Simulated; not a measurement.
# Response of FeNi to small distortions

```yaml
crystal:
  lattice:
    - [2.53300, 0.00000, 0.00000]
    - [0.00000, 2.53300, 0.00000]
    - [0.00000, 0.00000, 3.58200]
  atoms:
    - { symbol: Fe, position: [0.00000, 0.00000, 0.00000] }
    - { symbol: Ni, position: [0.50000, 0.50000, 0.50000] }
```

Atom numbers follow the list: Fe1, Ni2.

The cell comes from COD entry 9010017, which wasn't checked; take it as a given geometry.

The magnetic state is the one reached from the start moments; no search over orders was made, so it needn't be the ground state.

Level of theory: DFT, PBE, all-electron LAPW, scalar-relativistic.

Sampling and basis: a Γ-centred 16×16×11 k mesh, Fermi–Dirac smearing of 0.05 eV, basis error target 1 meV/atom, spin-polarised from start moments Fe1 3, Ni2 1.5 μB.

The unchanged cell is at -2.75 GPa.

In a metal, stresses and small energies carry noise from the k mesh.

x, y and z are the Cartesian axes of the cell as listed; fractional coordinates follow a strain, and an engineering shear is twice the off-diagonal strain component.

(1) One change gave: energy change +2 meV/atom; stress change (xx, yy, zz, yz, xz, xy) 1.33, 1.33, -3.05, 0.00, 0.00, 0.00 GPa, compression positive; moment 3.29 → 3.26 μB. Which change was it?
A. z strained by -1.5 % at fixed volume
B. atom 1 (Fe) moved by (0.0212, 0.0212, 0.0000) Å
C. z strained by +2 % at fixed volume

Answers

(1) C. For z strained by -1.5 % at fixed volume: energy change +3 meV/atom; stress change (xx, yy, zz, yz, xz, xy) -0.71, -0.71, 2.12, 0.00, 0.00, 0.00 GPa, compression positive; moment 3.29 → 3.32 μB. For atom 1 (Fe) moved by (0.0212, 0.0212, 0.0000) Å: energy change under 1 meV/atom; stress change (xx, yy, zz, yz, xz, xy) 0.02, 0.02, 0.08, 0.00, 0.00, 0.02 GPa, compression positive; change of the force on Fe1 (-0.088, -0.088, 0.000) eV/Å; moment 3.29 → 3.29 μB.

Cost: 4 timed runs behind this (inputs of 2 atoms) took 1.7 to 4.7 min of wall time each, on one thread (processor not recorded). The program was a development build.
